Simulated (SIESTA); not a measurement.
Runs of SIESTA 5.4.2 on Fe2O3 (Hematite). The structure is trigonal, space group R-3c (No. 167). The conventional cell has a = 5.038 Å, b = 5.038 Å, c = 13.772 Å, α = 90.00°, β = 90.00°, γ = 120.00°. Fe (site symmetry 3) is surrounded by 6 O at 1.95 to 2.12 Å. O (site symmetry 2) is surrounded by 4 Fe at 1.95 to 2.12 Å. 

| level | potentials or basis | k mesh | energy shift | gap on the mesh (eV) | pressure (GPa) | moment (μB) | largest force (eV/Å) |
| --- | --- | --- | --- | --- | --- | --- | --- |
| PW86PBE | PseudoDojo 0.4 standard (PBE files), DZP (energy shift 0.002 Ry) | 5 × 5 × 5 | 0.002 Ry | none | 9.2 | 16.17 | 0.50 |
| PW91 | PseudoDojo 0.4 standard (PBE files), DZP (energy shift 0.002 Ry) | 5 × 5 × 5 | 0.002 Ry | none | 1.6 | 15.84 | 0.58 |
| BLYP | PseudoDojo 0.4 standard (PBE files), DZP (energy shift 0.002 Ry) | 5 × 5 × 5 | 0.002 Ry | none | (a) | 13.98 | 0.77 |
| PBE | SG15 1.2 (PBE files) or PseudoDojo by element, DZP (energy shift 0.002 Ry) | 5 × 5 × 5 | 0.002 Ry | none | 0.2 | 14.75 | 0.66 |
| PBEGcGxHEG | PseudoDojo 0.4 standard (PBE files), DZP (energy shift 0.002 Ry) | 5 × 5 × 5 | 0.002 Ry | none | -11.1 | 14.74 | 0.78 |
| PBE | PseudoDojo 0.4 standard (PBE files), TZP (energy shift 0.01 Ry) | 5 × 5 × 5 | 0.01 Ry | none | -1.1 | 16.07 | 0.54 |
| PBE | PseudoDojo 0.4 standard (PBE files), TZP (energy shift 0.002 Ry) | 5 × 5 × 5 | 0.002 Ry | none | 0.8 | 15.60 | 0.67 |
| PBE | PseudoDojo 0.4 standard (PBE files), DZP (energy shift 0.003 Ry; two zetas on semicore shells) | 7 × 7 × 7 | 0.003 Ry | none | (b) | 15.67 | 0.61 |

Alike in all rows: task band structure; spin collinear, ferromagnetic start; cell as given; smearing fermi-dirac 0.05 eV; grid cutoff 800 Ry.

Q: Estimate the missing entries.

A: (a) 4.3; (b) 1.9.

Caveats: the basis of atomic orbitals isn't converged, which shifts pressures, moduli and gaps; semilocal functionals often make such compounds metallic where correlation or magnetic order opens a gap, which also shifts bond lengths; only a ferromagnetic start was run, and an antiferromagnetic order may lie lower in energy; semicore shells carry a single zeta, which can move pressures by several GPa and volumes by a few percent (some runs); the potentials were made for another functional, which shifts forces and pressure (some runs); short orbitals over semicore shells can move pressures by several GPa (some runs).

A k mesh can miss the band edges.

A gap of «none» marks a metal or a gap under the smearing width.

Not every run made on this cell is shown here.

Wall times with 10 atoms in the input: PBEGcGxHEG band structure, 5.9 min; BLYP band structure, 5.9 min; PBE band structure (4 runs), 4.7 to 10 min each; PW91 band structure, 7 min; PW86PBE band structure, 7.3 min. They ran on one thread of various AMD EPYC, Arm Neoverse and Intel Xeon processors. This isn't a like-for-like benchmark. The hosts were shared, so the times are rough.
